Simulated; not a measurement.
Runs of the program on SnSe2. It takes space group P-3m1 (No. 164, trigonal). The conventional cell has a = 3.811 Å, b = 3.811 Å, c = 6.136 Å, α = 90.00°, β = 90.00°, γ = 120.00°. Sn (site symmetry -3m) is surrounded by 6 Se at 2.68 Å. Se (site symmetry 3m) is surrounded by 3 Sn at 2.68 Å.

```tsv
task	level	cell	cutoff (eV)	basis error allowed	gap on the mesh (eV)	pressure (GPa)	largest force (eV/Å)
single point	PBEsol	as given	260	0.001 eV/atom	0.74	2.5	0.60
band structure	r2SCAN	as given	239	0.002 eV/atom	1.10	3.6	(b)
single point	PBEsol	atoms moved at random, drawn with an rms of 0.05 Å	270	0.001 eV/atom	0.68	1.9	0.61
band structure	LDA	as given	240	0.002 eV/atom	0.68	0.8	(a)
band structure	PBE	as given	239	0.002 eV/atom	0.81	(c)	0.79
band structure	PBEsol	as given	239	0.002 eV/atom	0.74	2.5	0.60
```

Alike in all rows: potentials or basis all-electron LAPW, scalar-relativistic; no spin polarisation; k mesh 8 × 8 × 5; smearing fermi-dirac 0.05 eV.

Problem. Estimate the missing entries.

Solution. (a) 0.48; (b) 0.52; (c) 5.5.

Caveats: spin-orbit coupling is left out, which moves the levels of the heavy elements; this functional lacks dispersion, which binds the layers, so the pressure and a relaxed spacing across them are unreliable (some runs); an odd mesh through Γ misses points on the zone boundary, where band edges often lie (some runs).

A k mesh can miss the band edges, and the runs leave out spin-orbit coupling on Se, Sn.

Wall-clock times with 3 atoms in the input: LDA band structure, 9.9 s; PBE band structure, 10 s; PBEsol band structure, 34 s; r2SCAN band structure, 44 s; PBEsol single point (2 runs), 18 s to 1.9 min each. They ran on 2 threads of various AMD EPYC, Arm Neoverse and Intel Xeon processors. The times give a sense of scale, and aren't a controlled comparison. The hosts were shared, so the times are rough. The program was a development build.
